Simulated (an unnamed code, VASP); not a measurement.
Given: the input of a run of the unnamed code on HfC.

File input.yaml:

```yaml
crystal:
  lattice:
    - [0.0, 2.325, 2.325]
    - [2.325, 0.0, 2.325]
    - [2.325, 2.325, 0.0]
  atoms:
    - { symbol: Hf, position: [0.5, 0.5, 0.5] }
    - { symbol: C, position: [0.0, 0.0, 0.0] }
hamiltonian:
  xc: { exchange: pbe, correlation: pbe, exx: { coeff: 0.25, omega: 0.3 } }
  pseudopotentials: { kind: paw }
kpoints:
  mp_grid: { grid: [5, 5, 5] }
scf:
  occupations: { method: fermi_dirac, width: 0.05 }
output:
  forces: true
  stress: true
relax:
  f_tol: 0.01
  max_steps: 40
  cell: { stress_tol: 0.05 }
```

Potentials or basis: unnamed-code PAW.

Launch:

```bash
$ dft run input.yaml --threads 2 --pin off --max-ram 5632MiB --backend cpu --events-out ev --progress --plain --runs-dir out
```

Q: Translate it to VASP 6.6.1. Potentials there: VASP PAW PBE potentials, release 64 (Hf_pv, C).

A: As run (the cutoff follows the program's own potentials):

File POSCAR:

```
HfC
1.0
    0.0000000000      2.3250000000      2.3250000000
    2.3250000000      0.0000000000      2.3250000000
    2.3250000000      2.3250000000      0.0000000000
Hf C
1 1
Direct
    0.5000000000      0.5000000000      0.5000000000
    0.0000000000      0.0000000000      0.0000000000
```

Contents of INCAR.step1:

```
PREC = Accurate
ENCUT = 600
EDIFF = 1E-5
ISMEAR = -1
SIGMA = 0.05
LREAL = F
LASPH = T
NELM = 60
ALGO = Normal
LWAVE = T
LCHARG = F
GGA = PE
```

File INCAR.step2:

```
PREC = Accurate
ENCUT = 600
EDIFF = 1E-7
ISMEAR = -1
SIGMA = 0.05
LREAL = F
LASPH = T
NELM = 60
ALGO = Normal
ISIF = 3
LWAVE = F
LCHARG = F
GGA = PE
LHFCALC = T
HFSCREEN = 0.3
PRECFOCK = Normal
IBRION = 2
NSW = 40
EDIFFG = -0.005
ISTART = 1
```

File KPOINTS:

```
regular mesh
0
Gamma
  5 5 5
```

Potentials or basis: VASP PAW PBE potentials, release 64 (Hf_pv, C).

Run with:

```bash
$ cat potpaw_PBE.64/Hf_pv/POTCAR potpaw_PBE.64/C/POTCAR > POTCAR
$ cp INCAR.step1 INCAR
$ mpirun -np 1 vasp_std > vasp.out
$ cp INCAR.step2 INCAR
$ mpirun -np 1 vasp_std > vasp.out
```

Both were run:

|  | VASP | unnamed code | unnamed code less VASP |
| --- | --- | --- | --- |
| gap on the k mesh at the Fermi level, each at its own relaxed structure (eV) | none | none | - |
| relaxed volume (Å³/atom) | 12.39 | 12.54 | +0.148 |
| relaxed cell length with the largest relative difference (Å) | 3.273 | 3.286 | +0.0130 |
| energy change over the relaxation (meV/atom) | -2 | 0 | +2.0 |

A gap of «none» marks a metal or a gap that the smearing closes. The two sets of potentials don't hold the same shells in valence.

Caveats: the k mesh is coarse (spacing up to 0.47 Å⁻¹), so the values aren't converged, least of all with exact exchange; the PAW data sets were made with another functional, which shifts forces and pressure a little (VASP); the plane-wave basis is chosen anew once the cell has moved, so the energies of steps on either side of that aren't comparable (unnamed code); the PAW data sets come from PBE, with cores solved anew for the run's functional, which leaves a small shift of forces and pressure (unnamed code). Spin-orbit coupling is left out, which matters for the levels of Hf.

Time and hardware:

|  | unnamed code | VASP |
| --- | --- | --- |
| wall time | 66 s | not given |
| run on | 2 threads | 1 core |
| processor | Arm Neoverse N1 | Intel Xeon Platinum 8488C (Sapphire Rapids) |
| launch command | `dft run input.yaml --threads 2 --pin off --max-ram 5632MiB --backend cpu --events-out ev --progress --plain --runs-dir out` | `mpirun -np 1 vasp_std > vasp.out` |

Each run was timed once on a shared host, so it is rough. The unnamed code's time covers its whole relaxation, of 4 steps. The unnamed code was a development build. These times show the scale of the cost.
